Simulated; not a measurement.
Two inputs for AlN with Eu replacing Al

Cell: a supercell of AlN (wurtzite type, P6_3mc) built from an entry of the Crystallography Open Database (COD), with the ions relaxed around the defect (PBE).

```
CELL_PARAMETERS angstrom
9.33900 0.00000 0.00000
-3.11300 5.39187 0.00000
0.00000 0.00000 9.96200
ATOMIC_POSITIONS crystal
Eu 0.10257 0.32981 0.00717
Al 0.11185 0.33406 0.49082
Al 0.11722 0.83789 0.99593
Al 0.11038 0.83253 0.50181
Al 0.44259 0.32842 0.99872
Al 0.44761 0.33431 0.50050
Al 0.44940 0.84226 0.99689
Al 0.44981 0.83875 0.50057
Al 0.77554 0.33255 0.99780
Al 0.77684 0.33666 0.49985
Al 0.77107 0.82600 0.99715
Al 0.77567 0.82711 0.49973
Al 0.22520 0.16455 0.25902
Al 0.22383 0.16548 0.74393
Al 0.22636 0.67395 0.25869
Al 0.22553 0.67242 0.74379
Al 0.55718 0.16841 0.24785
Al 0.55688 0.16916 0.75220
Al 0.55515 0.66588 0.24782
Al 0.55607 0.66596 0.75106
Al 0.88490 0.16291 0.25951
Al 0.88309 0.16200 0.74124
Al 0.89143 0.66847 0.24662
Al 0.88941 0.66672 0.75015
N 0.11167 0.33383 0.23756
N 0.11038 0.33358 0.68783
N 0.11459 0.83563 0.19061
N 0.10774 0.83066 0.68784
N 0.44386 0.33233 0.19117
N 0.44794 0.33589 0.68835
N 0.44548 0.83476 0.19014
N 0.45094 0.83854 0.68884
N 0.78010 0.33354 0.19033
N 0.77627 0.33811 0.68736
N 0.77842 0.83436 0.18996
N 0.77581 0.82527 0.68745
N 0.22651 0.16302 0.44796
N 0.23642 0.15134 0.92762
N 0.22803 0.67779 0.44800
N 0.24173 0.71040 0.92721
N 0.55748 0.16914 0.43781
N 0.55879 0.17592 0.94206
N 0.55508 0.66532 0.43805
N 0.55000 0.65784 0.94156
N 0.88164 0.16059 0.44851
N 0.84637 0.13284 0.92349
N 0.89032 0.66774 0.43698
N 0.89058 0.66811 0.94146
```

Atoms are numbered from 1 in the order listed; like atoms form one site, named after its first atom.

Reference run. The numbers come from a DFT calculation (PBE, plane waves and PAW, scalar-relativistic, collinear spin, 420 eV cutoff, Γ-centred 3×4×2 k-points, Fermi–Dirac smearing 0.01 eV, cell charge -1). Start moments as typed (μB): 7 on each Eu, none on the rest.

Question: The input is changed as follows: `hamiltonian.xc`: pbe → r2scan; `hamiltonian.hubbard`: not typed → {sites: [{species: Eu, l: f, u_eff: 1.0}], double_counting: fll}. What happens to V_zz (10²¹ V/m²) and η?

Answer: 

```tsv
site	atom	V_zz reference	η reference	V_zz changed	η changed
Eu	1	8.08	0.53	9.19	0.63
Al3	3	2.18	0.19	2.16	0.18
Al21	21	-1.03	0.26	-1.05	0.19
N25	25	-2.76	0.04	-2.89	0.04
N27	27	-0.46	0.48	-0.49	0.39
N32	32	-0.53	0.21	-0.56	0.20
N37	37	-1.18	0.14	-1.25	0.13
N38	38	-3.22	0.22	-3.38	0.22
N40	40	-3.33	0.09	-3.49	0.09
N42	42	-1.59	0.49	-1.67	0.47
N44	44	-1.03	0.24	-1.08	0.24
N46	46	-3.04	0.05	-3.18	0.06
```

The largest change of V_zz along a kept axis is on Eu, from 8.08 to 9.19. In per cent, |V_zz| changes by +14 on Eu, -1 to +2 on Al, +5 to +7 on N (all sites that start above 0.5). On N31 (not in the table) the largest principal value lies along another axis in the second run, so the two V_zz can't be compared directly. The table leaves out 36 of the 48 sites, with |V_zz| up to 1.71; their tensors move by 0.07 at most along any direction. The statements above cover all sites. The cutoff that the program takes moves with it, from 420 to 500 eV. At these positions, which the reference run relaxed to, the changed run has forces up to 0.3 eV/Å, so its atoms aren't at their own equilibrium. Its pressure is 4 GPa, against 8 GPa in the reference run. New warnings: stability check not made.

On the reference run: The defect repeats with the cell of 48 atoms, so it feels its images: sites between two images don't show the values beside a lone defect, and zeros or small values of η there can come from the images' arrangement. Al and N carry a gradient in the pure host already, so the values there aren't the defect's effect alone. The centre was started off its lattice site, so that it could distort. A uniform background compensates the cell's charge. Without spin–orbit coupling the gradients at and beside Eu can be off by some per cent, at some sites by more. With a gap of 0.5 eV on this mesh, small gradients can still move by 0.1 × 10²¹ V/m² or more as the k-mesh gets denser. The cell keeps the host's lattice, and with the defect in it the PBE pressure is 8 GPa (in a charged cell this depends on the convention for the mean potential).

Timing: of two timed runs behind this (inputs of 48 atoms), the shorter took 99 s of wall time and the longer 3.9 min, on 4 threads of AMD EPYC 9R45 (Zen 5). Launch command: `dft run input.yaml --threads 4 --pin off --max-ram 10240MiB --backend cpu --events-out ev --progress --plain --runs-dir out`. The machines were shared, and the program was a development build.
